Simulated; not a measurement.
## A series in volume scale on ZnS

Results calculated with an electronic-structure code, not measured. Free energy against uniform scaling of the volume at fixed shape and fractions; periodic cell, basis, potentials, k mesh and filling as listed.

The cell before it is scaled or strained (space group R3m, No. 160):
```
ZnS
1.0
      1.9094     1.1024     9.3830
     -1.9094     1.1024     9.3830
      0.0000    -2.2048     9.3830
Zn S
3 3
Direct
  0.99997 0.99997 0.99997
  0.22227 0.22227 0.22227
  0.44461 0.44461 0.44461
  0.08327 0.08327 0.08327
  0.52784 0.52784 0.52784
  0.30536 0.30536 0.30536
```

Settings of every row: functional PBE; dispersion none; potentials PAW; wave cutoff 550 eV; density cutoff 2200 eV; k mesh 5x5x5; k shift 0x0x0; occupations fixed; smearing width 0 eV; spin none.

Limits: the cell comes from a prototype or a list of computed structures and needn't be the stable phase.

```csv
row,volume scale,V (Å³/atom),pressure (GPa),energy above lowest point (meV/atom)
1,0.9406,18.577,6.91,31.9
2,0.9703,19.164,?,?
3,1,19.75,1.58,1.9
4,1.0297,20.337,-0.51,0
5,1.0594,20.924,-2.3,5.2
```

Question: what pressure and energy above lowest point should row 2 give?

Worked fit of pressure. Take u = (V_r/V)^(2/3) − 1 with V_r = 20.044 Å³ an atom, which is twice the finite (Eulerian) strain; such expansions in the strain, on which the Birch-Murnaghan equation of state is built, carry the rest volume and the bulk modulus. The shown rows have u = 0.05198, 0.0099, -0.00963, -0.02824. Least squares give pressure = 0.49 + 107.44 × u + 308.8 × u² GPa; a straight line predicts inner rows, each left out in turn, worse (root mean square 0.3 against 0.012 GPa). The rows lie off it by 0.00, 0.00, 0.01, 0.00. The pressure vanishes at u = -0.0046, or V = 20.18 Å³ an atom, and there the bulk modulus at fixed shape and fractions is B = −V dP/dV = (2/3)(1 + u) dP/du = 69.4 GPa. Letting shape and atoms relax would as a rule lower it, by much in layered, chain or molecular crystals. The withheld row has u = 0.03038, so the fit gives 0.49 + 107.44 × (0.03038) + 308.8 × (0.03038)² = 4.04 GPa.

The calculation gave 4.04 GPa. The fit meets it to the printed digit.

Worked fit of energy above lowest point. Take u = (V_r/V)^(2/3) − 1 with V_r = 20.044 Å³ an atom, which is twice the finite (Eulerian) strain; such expansions in the strain, on which the Birch-Murnaghan equation of state is built, carry the rest volume and the bulk modulus. The shown rows have u = 0.05198, 0.0099, -0.00963, -0.02824. Least squares give energy above lowest point = −0.02 + 96.3 × u + 9959 × u² meV/atom; a straight line predicts inner rows, each left out in turn, worse (root mean square 9.7 against 0.039 meV/atom). All shown rows lie on it to the printed digit. Its lowest point lies at u = -0.0048, or V = 20.19 Å³ an atom, and the curvature there gives the bulk modulus at fixed shape and fractions, B = (4/9)(1 + u)² E″(u)/V = 69.6 GPa. Letting shape and atoms relax would as a rule lower it, by much in layered, chain or molecular crystals. The withheld row has u = 0.03038, so the fit gives −0.02 + 96.3 × (0.03038) + 9959 × (0.03038)² = 12.1 meV/atom.

The calculation gave 12 meV/atom. The fit lies 0.1 meV/atom (0.31 % of the column's range) above it, one unit of the last digit.

Timing: 5 timed runs behind this (inputs of 6 atoms) needed 5.1 to 8.2 s of wall time each (median 6.2 s), on one thread of Intel Xeon 6975P-C (Granite Rapids). The hosts were shared, so the times are rough. The program was a development build.
